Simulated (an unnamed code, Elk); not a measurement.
**Ag: Fourier components of the all-electron density**

```
Ag
1.0
     2.93000    0.00000    0.00000
    -1.46500    2.53745    0.00000
     0.00000    0.00000    4.79000
Ag
2
Cartesian
  0.0000 1.6916 1.1975
  1.4650 0.8458 3.5925
```

Atoms are numbered in the order listed.

The conventional cell has a = 2.930 Å, b = 2.930 Å, c = 4.790 Å, α = 90.00°, β = 90.00°, γ = 120.00°. Around Ag (atom 1) lie 12 Ag at 2.93 Å.

The cell is COD entry 1509145, as deposited and not checked against the literature; nothing was relaxed.

The calculation used DFT, PBE, all-electron APW+lo, Dirac cores, scalar-relativistic bands (Elk 11.2.3 with local patches).

Settings: a Γ-centred 11×11×6 k mesh, Fermi–Dirac smearing of 0.0816 eV, R·Kmax = 8 on the mean sphere radius, lmax = 10, no spin polarisation; the unnamed code's LAPW agrees with Elk's plain run of this crystal in finding no gap (where the two part, Elk's levels and gaps are left out).

|F| is in electrons for the cell listed above (2 atoms), for atoms at rest (no thermal factor, no anomalous dispersion); h k l refer to that cell's reciprocal vectors, one member of each set of equal d and |F|.

(1) Which of the first 12 sets of reflections (by falling d) are absent or weaker than 0.005 e?

(2) List the first reflections with d and |F|.

(3) What is F(000)?

Results:

(1) 0 0 1, 0 0 3, 1 -2 -1.

(2) 
```
  h k l  count   d (Å)  sin θ/λ (1/Å)  F modulus (e)
  0 0 1      2  4.7900          0.104           0.00
 1 -1 0      6  2.5375          0.197          38.12
  0 0 2      2  2.3950          0.209          74.83
 1 -1 1     12  2.2423          0.223          63.35
1 -1 -2     12  1.7417          0.287          33.02
  0 0 3      2  1.5967          0.313           0.00
 1 -2 0      6  1.4650          0.341          60.65
1 -2 -1     12  1.4009          0.357           0.00
 1 0 -3     12  1.3514          0.370          50.27
 2 -2 0      6  1.2687          0.394          27.99
 1 1 -2     12  1.2497          0.400          55.52
  0 2 1     12  1.2264          0.408          47.55
```

(3) The number of electrons in the cell, 94.

Wall time of the runs with 2 atoms in the input: unnamed code, 38 s on one thread of AMD EPYC 7B13 (Zen 3). The hosts were shared, and the unnamed code was a development build.
